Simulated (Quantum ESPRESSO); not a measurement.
AsP:

```
As P
1.0
     1.84263    1.06384    3.32627
    -1.84263    1.06384    3.32627
     0.00000   -2.12769    3.32627
As P
1 1
Cartesian
  0.0000 0.0000 7.7089
  0.0000 0.0000 2.2700
```

The cell comes from a database or a generator and needn't be the stable form of this composition.

```yaml
Program: Quantum ESPRESSO 7.5
Task: single point
Functional: PBE
Potentials_or_basis: SSSP 1.3 efficiency PBE
Cutoff: 748 eV
Density_cutoff: 5987 eV
k_mesh: 9 × 9 × 9
Occupations: fermi-dirac, width 0.05 eV
Spin: no spin polarisation
```

On this cell: pressure -0.2 GPa; largest force under 0.003 eV/Å; band gap on the k mesh none (metal or under the smearing width).

The same run follows on a disturbed copy (atoms moved at random, drawn with an rms of 0.05 Å):

```
As P
1.0
     1.84263    1.06384    3.32627
    -1.84263    1.06384    3.32627
     0.00000   -2.12769    3.32627
As P
1 1
Direct
  0.77926 0.77912 0.76788
  0.22736 0.22317 0.23744
```

**Question.** What does the disturbed cell give?

**Answer.** The energy (extrapolated to zero smearing) moves by +3.1 meV/atom; pressure 0.1 GPa; largest force 0.262 eV/Å; band gap on the k mesh none (metal or under the smearing width).

Forces in eV/Å, atoms in the order of the input:
```
As   0.028 -0.233 -0.117
P   -0.028  0.233  0.117
```

Stress tensor (GPa, compression positive):
```
-0.49  0.00 -0.16
 0.00  0.02  1.15
-0.16  1.15  0.87
```

Cost: of two timed runs behind this (PBE single point; inputs of 2 atoms), the shorter took 32 s of wall time and the longer 1.8 min, on one thread of Arm Neoverse V1. Launch command of the longer: `OMP_NUM_THREADS=1 pw.x -in pw.in > pw.out`. The hosts were shared with other jobs.
